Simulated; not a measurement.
Clean, relaxed (001) surface of CuO, space group C2/c (No. 15) (top face towards +c; atoms held fixed, by place in the list: 1, 2, 3, 4):

```yaml
crystal:
  lattice:
    - [2.89411, 0.00000, 0.00000]
    - [0.01167, 2.89409, 0.00000]
    - [0.00000, 0.00000, 25.91104]
  atoms:
    - { symbol: O, position: [0.50002, 0.50010, 0.32805] }
    - { symbol: Cu, position: [0.50012, 0.00012, 0.37718] }
    - { symbol: O, position: [0.50021, 0.50013, 0.42631] }
    - { symbol: Cu, position: [0.00023, 0.50023, 0.47544] }
    - { symbol: O, position: [0.50024, 0.50033, 0.52452] }
    - { symbol: Cu, position: [0.50030, 0.00033, 0.57368] }
    - { symbol: O, position: [0.50036, 0.50033, 0.62278] }
    - { symbol: Cu, position: [0.00036, 0.50037, 0.66829] }
```

The calculation used an electronic-structure code, DFT PBEsol, scalar-relativistic, plane waves, PAW. Cutoff 420 eV; k points 10×10×1 on the computed 8-atom cell (Γ-centred); Gaussian smearing, width 0.10 eV; no spin polarisation. A dipole correction removes the field between periodic images along c.

E_ads counts from the clean slab and the free adsorbate (spin-polarised where it has unpaired electrons); negative means bound. With the adsorbate the cell is lengthened along c to keep the vacuum.

**Question.** CO is put at the top (Cu) at (0.00, 0.50) site, one adsorbate per 8.4 Å². What structure does it relax to?

**Answer.** E_ads = -1.47 eV. Contacts: C–Cu 1.76 Å. Bonds within the adsorbate: C–O 1.15 Å.

```yaml
crystal:
  lattice:
    - [2.89411, 0.00000, 0.00000]
    - [0.01167, 2.89409, 0.00000]
    - [0.00000, 0.00000, 29.06104]
  atoms:
    - { symbol: O, position: [0.50002, 0.50010, 0.29249] }
    - { symbol: Cu, position: [0.50012, 0.00012, 0.33629] }
    - { symbol: O, position: [0.50021, 0.50013, 0.38010] }
    - { symbol: Cu, position: [0.00023, 0.50023, 0.42390] }
    - { symbol: O, position: [0.50024, 0.50032, 0.46768] }
    - { symbol: Cu, position: [0.50029, 0.00032, 0.51155] }
    - { symbol: O, position: [0.50034, 0.50032, 0.55458] }
    - { symbol: Cu, position: [0.00034, 0.50035, 0.59940] }
    - { symbol: C, position: [0.00034, 0.50037, 0.66012] }
    - { symbol: O, position: [0.00034, 0.50038, 0.69958] }
```

Each end is the local minimum or symmetric point that its start leads to. This ideal cut is polar: the work functions of its two faces differ by 3.8 eV. Real polar faces reconstruct or get covered, and then bind electron donors or acceptors far more weakly.

Spin polarisation was left out, and a magnetic state may lie lower.

Time and hardware: 4 of the runs behind this (PBEsol relaxation; inputs of 2 to 10 atoms) needed 42 s to 3.2 min of wall time each, on 1 to 2 threads of AMD EPYC 9R45 (Zen 5) or Arm Neoverse V2 (where recorded). Launch command of the longest: `dft run input.yaml --threads 2 --pin off --max-ram 5120MiB --backend cpu --events-out ev --progress --plain --runs-dir out`. Some hosts were shared, and the program was a development build.
